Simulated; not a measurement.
Space group Pm-3m (No. 221). a = 5.069 Å, b = 5.069 Å, c = 5.069 Å, α = 90.00°, β = 90.00°, γ = 90.00°
```
atom site symmetry x y z
  Mn    1b m-3m  0.5000  0.5000  0.5000
  Tl    1a m-3m  0.0000  0.0000  0.0000
  Cl    3c    4/mm.m  0.0000  0.5000  0.5000
```

Equation of state of this MnTlCl$_{3}$ structure (not necessarily the ground state), with shape and atoms relaxed at each volume where symmetry leaves them free. Level of theory: DFT PBE, scalar-relativistic, plane waves, PAW.

Cutoff 420 eV; k points 6×6×6 on the computed 5-atom cell (Γ-centred); Gaussian smearing, width 0.02 eV; collinear spin.

```tsv
V (Å³/atom)	E − E(largest V) (meV/atom)	P (GPa)	gap on mesh (eV)
22.927	26.25	5.81	0.44
23.709	2.53	3.96	0.64
24.490	-12.88	2.40	0.83
25.272	-21.29	1.08	0.99
26.054	-23.76	-0.03	1.14
26.835	-21.24	-0.98	1.28
27.617	-14.47	-1.77	1.40
28.659	0.00	-2.65	1.55
```

Q: Fit a third-order Birch–Murnaghan equation to E(V).

A: V0 = 26.03 Å³/atom, B0 = 34 GPa, B0' = 4.6.

Spin-orbit coupling is left out, which matters for the bands of heavy elements. The cell holds one magnetic atom, so it can only be ferromagnetic; an antiferromagnetic order may lie lower.

Symmetry holds off the tilts and polar distortions that many cubic perovskites undergo.

Wall-clock times with 5 atoms in the input, where recorded: PBE single point (7 runs), 15 to 16 s each; PBE cell relaxation, 28 s. They ran on one thread of Arm Neoverse V2. Each time covers all that its run computed. The hosts were shared, so the times are rough. The program was a development build.
